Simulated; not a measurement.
Runs of the program on BiO. The structure is trigonal, space group R3m (No. 160). The conventional cell has a = 4.000 Å, b = 4.000 Å, c = 9.367 Å, α = 90.00°, β = 90.00°, γ = 120.00°. Bi (site symmetry 3m) has 4 O at 2.41 to 2.44 Å as nearest neighbours. O (site symmetry 3m) is surrounded by 4 Bi at 2.41 to 2.44 Å. The cell comes from a database or a generator and needn't be the stable form of this composition.

| level | share of exact exchange | gap on the mesh (eV) | pressure (GPa) | largest force (eV/Å) |
| --- | --- | --- | --- | --- |
| HSE06 form with a typed share of exact exchange | 0.15 | none | -1.6 | 0.01 |
| HSE06 form with a typed share of exact exchange | 0.35 | none | (b) | 0.02 |
| HSE06 form with a typed share of exact exchange | 0.1 | none | (a) | 0.01 |
| HSE06 | 0.25 | none | -2.9 | - |
| HSE06 form with a typed share of exact exchange | 0.5 | none | -5.9 | 0.04 |
| HSE06 form with a typed share of exact exchange | 0 | none | 0.4 | 0.02 |

Alike in all rows: task single point; potentials or basis built-in PAW; no spin polarisation; cell as given; k mesh 5 × 5 × 5; cutoff (eV) 420; smearing fermi-dirac 0.05 eV; the mesh is coarse, so values aren't converged.

**Question.** Fill in the values left out.

**Answer.** (a) -1.0; (b) -4.1.

Caveats: all runs use coarse meshes; spin-orbit coupling is left out, which moves the levels of the heavy elements; an odd number of electrons without spin polarisation forces a metal; a magnetic or distorted state may lie lower; the PAW data sets come from PBE, with cores solved anew for the run's functional, which leaves a small shift of forces and pressure (some runs); the thresholds are loose for stress (some runs); the PAW data sets were made with another functional, which shifts forces and pressure a little (some runs).

A k mesh can miss the band edges, and the runs leave out spin-orbit coupling on Bi.

A gap of «none» marks a metal or a gap under the smearing width.

Run times: 6 timed runs behind this (inputs of 2 atoms) took 0.93 to 27 s of wall time each (median 22 s), on 2 threads of Arm Neoverse V1. Among them: HSE06 single point, 23 s. Launch command: `dft run input.yaml --threads 2 --pin off --max-ram 5632MiB --backend cpu --events-out ev --progress --plain --runs-dir out`. The hosts were shared, so the times are rough. The program was a development build.
